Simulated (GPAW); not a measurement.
Runs of GPAW 26.7.0 on GaN. It takes space group P6_3mc (No. 186, hexagonal). Conventional cell: a = 3.180 Å, b = 3.180 Å, c = 5.166 Å, α = 90.00°, β = 90.00°, γ = 120.00°. Around Ga (site symmetry 3m) lie 4 N at 1.94 to 1.95 Å. N (site symmetry 3m) has 4 Ga at 1.94 to 1.95 Å as nearest neighbours. 

```tsv
task	level	potentials or basis	spin	cell	optimizer	fmax	max steps	band path	band points	gap on the mesh (eV)	pressure (GPa)	relaxed volume (Å³/atom)	largest force (eV/Å)
relaxation of cell and atoms	r4SCAN	GPAW PAW data sets (gpaw-data 1.2.1), pw	off	relaxed	LBFGS	0.01 eV/Å	60	-	-	(c)	0.0	(a)	0.01
band structure	LDA	the program's PAW data sets (release 1.2.1) made for this functional, pw	SOC, no magnetisation	as given	-	-	-	GMKGALHA,LM,KH	80	2.11	3.3	-	0.17
band structure	SOGGA	PAW data sets generated in the run's folder for this functional, pw	SOC, no magnetisation	as given	-	-	-	GMKGALHA,LM,KH	60	2.03	(b)	-	0.18
relaxation of cell and atoms	TPSS	GPAW PAW data sets (gpaw-data 1.2.1), pw	off	relaxed to 20 GPa	BFGS	0.02 eV/Å	40	-	-	2.11	20.0	-	-
relaxation of cell and atoms	PBEint	PAW data sets generated in the run's folder for this functional, pw	off	relaxed	BFGS	0.02 eV/Å	100	-	-	1.68	-0.1	11.93	-
```

Alike in all rows: k mesh 7 × 7 × 4; cutoff (eV) 800; smearing fermi-dirac 0.05 eV.

Task: Estimate the missing entries.

Result: (a) 11.64; (b) 9.0; (c) 2.31.

Caveats: the data sets keep Ga 3d, Li 1s and Be 1s frozen, and some such compounds lay over 1.5 % in volume off other programs; the real-space grid changes only in steps as the cell moves (some runs); the PAW data sets were made with another functional, which shifts forces and pressure a little (some runs); spin-orbit coupling was added after a scalar SCF, so levels and gaps hold it while energy, forces, pressure and moments don't (some runs); this program's spin-orbit splittings come out too wide for heavy elements (some runs).

A k mesh can miss the band edges, and rows without SOC leave out spin-orbit coupling on Ga.

Wall time of the runs with 4 atoms in the input: SOGGA band structure, 57 s; LDA band structure, 63 s; PBEint cell relaxation, 2.6 min; TPSS cell relaxation, 9.3 min; r4SCAN cell relaxation, 39 min. They ran on one thread of Arm Neoverse V1. This isn't a like-for-like benchmark. The hosts were shared, so the times are rough.
